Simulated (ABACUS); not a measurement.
# WO3 (Pm-3m) in ABACUS: single point with PBEsol

Aim: the single point of WO3 with PBEsol.

Program: ABACUS 3.10.1. These are calculated values, not measurements. Logs are shortened: lines on timing, memory, paths and dates and some standing lists are left out, and cuts for length are marked.

### Step 1. The structure

It takes space group Pm-3m (No. 221, cubic). Conventional cell: a = 3.806 Å, b = 3.806 Å, c = 3.806 Å, α = 90.00°, β = 90.00°, γ = 90.00°. W (site symmetry m-3m) is surrounded by 6 O at 1.90 Å. Around O (site symmetry 4/mmm) lie 2 W at 1.90 Å.

The cell comes from a database or a generator and needn't be the stable form of this composition.

### Step 2. Single point, PBEsol

Contents of INPUT:

```
INPUT_PARAMETERS
suffix              WO3
calculation         scf
basis_type          pw
pseudo_dir          ./
latname             sc
symmetry            1
dft_functional      pbesol
ecutwfc             92
pseudo_rcut         7
nspin               1
nbands              26
ks_solver           dav
smearing_method     fd
smearing_sigma      0.00367493
scf_thr             1e-08
scf_nmax            100
mixing_type         broyden
mixing_beta         0.7
cal_force           1
cal_stress          1
out_chg             1
kpar                4
```

Contents of STRU:

```
ATOMIC_SPECIES
W 183.8400 W.upf
O 15.9990 O.upf

LATTICE_CONSTANT
7.1926845517

ATOMIC_POSITIONS
Direct

W
0.0
1
0.0000000000 0.0000000000 0.0000000000 1 1 1

O
0.0
3
0.5000000000 0.0000000000 0.0000000000 1 1 1
0.0000000000 0.5000000000 0.0000000000 1 1 1
0.0000000000 0.0000000000 0.5000000000 1 1 1
```

Contents of KPT:

```
K_POINTS
0
Gamma
6 6 6 0 0 0
```

Potentials or basis: PseudoDojo NC SR 0.5 PBE stringent, plane waves.

Run with:

```bash
$ OMP_NUM_THREADS=1 mpirun -np 4 abacus > log
```

running log:

```text
ABACUS v3.10.1

               Atomic-orbital Based Ab-initio Computation at UStc

 ------------------------------------------------------------------------------------

 READING GENERAL INFORMATION
                           global_out_dir = OUT.WO3/
                           global_in_card = INPUT
                               pseudo_dir = ./
                              orbital_dir =
                                    DSIZE = 4
                                    GSIZE = 1

 READING UNITCELL INFORMATION
                                    ntype = 2
                  lattice constant (Bohr) = 7.19268
              lattice constant (Angstrom) = 3.8062

 READING ATOM TYPE 1
                               atom label = W
                      L=0, number of zeta = 1
                      L=1, number of zeta = 1
                      L=2, number of zeta = 1
             number of atom for this type = 1

 READING ATOM TYPE 2
                               atom label = O
                      L=0, number of zeta = 1
                      L=1, number of zeta = 1
                      L=2, number of zeta = 1
             number of atom for this type = 3

                        TOTAL ATOM NUMBER = 4
DIRECT COORDINATES
    atom                   x                   y                   z     mag                  vx                  vy                  vz
taud_W1            0.0000000000        0.0000000000        0.0000000000  0.0000        0.0000000000        0.0000000000        0.0000000000
taud_O1            0.5000000000        0.0000000000        0.0000000000  0.0000        0.0000000000        0.0000000000        0.0000000000
taud_O2            0.0000000000        0.5000000000        0.0000000000  0.0000        0.0000000000        0.0000000000        0.0000000000
taud_O3            0.0000000000        0.0000000000        0.5000000000  0.0000        0.0000000000        0.0000000000        0.0000000000

                          Volume (Bohr^3) = 372.111
                             Volume (A^3) = 55.1412

 Lattice vectors: (Cartesian coordinate: in unit of a_0)
                   +1                  +0                  +0
                   +0                  +1                  +0
                   +0                  +0                  +1
 Reciprocal vectors: (Cartesian coordinate: in unit of 2 pi/a_0)
                   +1                  -0                  +0
                   -0                  +1                  -0
                   +0                  -0                  +1
 The esolver type has been set to : ksdft_pw

                PAO radial cut off (Bohr) = 7

 Read in pseudopotential file is W.upf
                     pseudopotential type = NC
          exchange-correlation functional = PBE
                 nonlocal core correction = 1
                        valence electrons = 14
                                     lmax = 3
                           number of zeta = 4
                     number of projectors = 8
                           L of projector = 0
                           L of projector = 0
                           L of projector = 1
                           L of projector = 1
                           L of projector = 2
                           L of projector = 2
                           L of projector = 3
                           L of projector = 3
 XC functional updated to : pbesol
          exchange-correlation functional = PBESOL
                PAO radial cut off (Bohr) = 7

 Read in pseudopotential file is O.upf
                     pseudopotential type = NC
          exchange-correlation functional = PBE
                 nonlocal core correction = 1
                        valence electrons = 6
                                     lmax = 2
                           number of zeta = 2
                     number of projectors = 5
                           L of projector = 0
                           L of projector = 0
                           L of projector = 1
                           L of projector = 1
                           L of projector = 2
 XC functional updated to : pbesol
          exchange-correlation functional = PBESOL
     initial pseudo atomic orbital number = 22

 SETUP THE ELECTRONS NUMBER
             electron number of element W = 14
       total electron number of element W = 14
             electron number of element O = 6
       total electron number of element O = 18
            AUTOSET number of electrons:  = 32
                           occupied bands = 16
                                   NBANDS = 26
                                   NLOCAL = 36

%%%%%%%%%%%%%%%%%%%%%%%%%%%%%%%%%%%%%%%%%%%%%%%%%%%%%%%%%%%%%%%%%%%%%%%%%%%%%%%%%%%%%%%%%%%%%%%%%%%%%%%%%%
[... 52 lines left out ...]
                                    IBRAV = 1
                                  BRAVAIS = SIMPLE CUBIC
                       LATTICE CONSTANT A = 1
Original cell was already a primitive cell.
                        ROTATION MATRICES = 48
              PURE POINT GROUP OPERATIONS = 48
                   SPACE GROUP OPERATIONS = 48
                              POINT GROUP = O_h
               POINT GROUP IN SPACE GROUP = O_h

 SETUP K-POINTS
                                    nspin = 1
                   Input type of k points = Monkhorst-Pack(Gamma)
                                   nkstot = 216
                       right hand lattice = 1
(for reciprocal lattice: )
                             BRAVAIS TYPE = 1
                     BRAVAIS LATTICE NAME = 01. Cubic P (simple)
                                    ibrav = 1
                       right hand lattice = 1
(for k-lattice: )
                             BRAVAIS TYPE = 1
                     BRAVAIS LATTICE NAME = 01. Cubic P (simple)
                                    ibrav = 1
                       right hand lattice = 1
                        ROTATION MATRICES = 48
                               nkstot_ibz = 20
K-POINTS REDUCTION ACCORDING TO SYMMETRY
     IBZ    DIRECT_X    DIRECT_Y    DIRECT_Z  WEIGHT  ibz2bz
       1  0.00000000  0.00000000  0.00000000  0.0046       0
       2  0.16666667  0.00000000  0.00000000  0.0278       1
       3  0.33333333  0.00000000  0.00000000  0.0278       2
       4  0.50000000  0.00000000  0.00000000  0.0139       3
       5  0.16666667  0.16666667  0.00000000  0.0556       7
       6  0.33333333  0.16666667  0.00000000  0.1111       8
[... 12 lines left out ...]
      19  0.50000000  0.50000000  0.33333333  0.0278      93
      20  0.50000000  0.50000000  0.50000000  0.0046     129

                               nkstot now = 20
[... K-POINTS DIRECT COORDINATES: 20 rows ...]

           k-point number in this process = 5
       minimum distributed K point number = 5
[... stars of the k points ...]

[... K-POINTS CARTESIAN COORDINATES: 5 rows ...]

[... K-POINTS DIRECT COORDINATES: 5 rows ...]

 SETUP PLANE WAVES FOR WAVE FUNCTIONS
     energy cutoff for wavefunc (unit:Ry) = 92
              fft grid for wave functions = [ 45, 45, 45 ]
                    number of plane waves = 6355
                         number of sticks = 421

 PARALLEL PW FOR WAVE FUNCTIONS
     PROC   COLUMNS(POT)             PW
        1            421           6355
 --------------- sum -------------------
        1            421           6355

 SETUP NONLOCAL PSEUDOPOTENTIALS IN PLANE WAVE BASIS
 W non-local projectors:
 projector 1 L=0
 projector 2 L=0
 projector 3 L=1
 projector 4 L=1
 projector 5 L=2
 projector 6 L=2
 projector 7 L=3
 projector 8 L=3
 O non-local projectors:
 projector 1 L=0
 projector 2 L=0
 projector 3 L=1
 projector 4 L=1
 projector 5 L=2
      TOTAL NUMBER OF NONLOCAL PROJECTORS = 71

 Init Non-Local PseudoPotential table :
 Init Non-Local-Pseudopotential done.

                                     npwx = 5554

 Make real space PAO into reciprocal space.
       max mesh points in Pseudopotential = 701
     dq(describe PAO in reciprocal space) = 0.01
                                    max q = 1155

 number of pseudo atomic orbitals for W is 4
WARNING: norm of atomic wavefunction # 3 of atomic type W is 0.999307, renormalized
WARNING: norm of atomic wavefunction # 4 of atomic type W is 0.996227, renormalized

 number of pseudo atomic orbitals for O is 2
WARNING: norm of atomic wavefunction # 2 of atomic type O is 0.999977, renormalized

 -------------------------------------------
 SELF-CONSISTENT
 -------------------------------------------
                                 init_chg = atomic

 PW ALGORITHM --------------- ION=   1  ELEC=   1--------------------------------

 Density error is 1.71101726824
                          Error Threshold = 0.01
----------------------------------------------------------
     Energy           Rydberg                 eV
----------------------------------------------------------
 E_KohnSham     -249.9118890095      -3400.2256884724
 E_Harris       -249.6550956562      -3396.7318356598
 E_Fermi        0.4518746008         6.1480693520
----------------------------------------------------------
[... 99 lines left out ...]
 Density error is 4.23598774982e-09
                          Error Threshold = 1.21742923397e-10
----------------------------------------------------------
     Energy           Rydberg                 eV
----------------------------------------------------------
 E_KohnSham     -250.7323936450      -3411.3892267509
 E_KS(sigma->0) -250.7323836155      -3411.3890902921
 E_Harris       -250.7326285692      -3411.3924230582
 E_band         -25.9545293164       -353.1294876115
 E_one_elec     -122.5465754926      -1667.3316970863
 E_Hartree      73.4521418480        999.3676594374
 E_xc           -57.5035824822       -782.3763771707
 E_Ewald        -144.1343574592      -1961.0485390136
 E_entropy(-TS) -0.0000200591        -0.0002729176
 E_descf        0.0000000000         0.0000000000
 E_exx          0.0000000000         0.0000000000
 E_Fermi        0.4600522303         6.2593317097
----------------------------------------------------------

 charge density convergence is achieved
 final etot is -3411.3892268 eV
 EFERMI = 6.2593317097 eV

 STATE ENERGY(eV) AND OCCUPATIONS    NSPIN == 1
 1/5 kpoint (Cartesian) = 0.0000 0.0000 0.0000 (5497 pws)
       1       -68.6538     0.00925926
       2       -32.9205     0.00925926
       3       -32.9205     0.00925926
       4       -32.9205     0.00925926
       5       -12.4394     0.00925926
       6       -11.6333     0.00925926
[... 130 lines left out ...]
      25        20.9950        0.00000
      26        22.4350        0.00000

------------------------------------------------------------------------------------------
 TOTAL-FORCE (eV/Angstrom)
------------------------------------------------------------------------------------------
                        W1         0.0000000000         0.0000000000         0.0000000000
                        O1         0.0000000000         0.0000000000         0.0000000000
                        O2         0.0000000000         0.0000000000         0.0000000000
                        O3         0.0000000000         0.0000000000         0.0000000000
------------------------------------------------------------------------------------------

----------------------------------------------------------------
 TOTAL-STRESS (KBAR)
----------------------------------------------------------------
       -12.1256831542        -0.0000000000         0.0000000000
        -0.0000000000       -12.1256831542        -0.0000000000
         0.0000000000        -0.0000000000       -12.1256831542
----------------------------------------------------------------
 TOTAL-PRESSURE: -12.125683 KBAR

 --------------------------------------------
 !FINAL_ETOT_IS -3411.3892267508804252 eV
 --------------------------------------------
```

Run time: 11 s. Hardware: 4 MPI ranks of Intel Xeon 6975P-C (Granite Rapids), shared host; peak memory 0.52 GiB.

What came out:

```
Free energy            : -3411.3892 eV
Pressure               : -1.2 GPa
Band gap on the k mesh : 0.58 eV, indirect (least direct gap 1.63 eV)
```

Caveat: the potentials were made for another functional, which shifts forces and pressure; spin-orbit coupling is left out, which moves the levels of the heavy elements. A k mesh can miss the band edges.
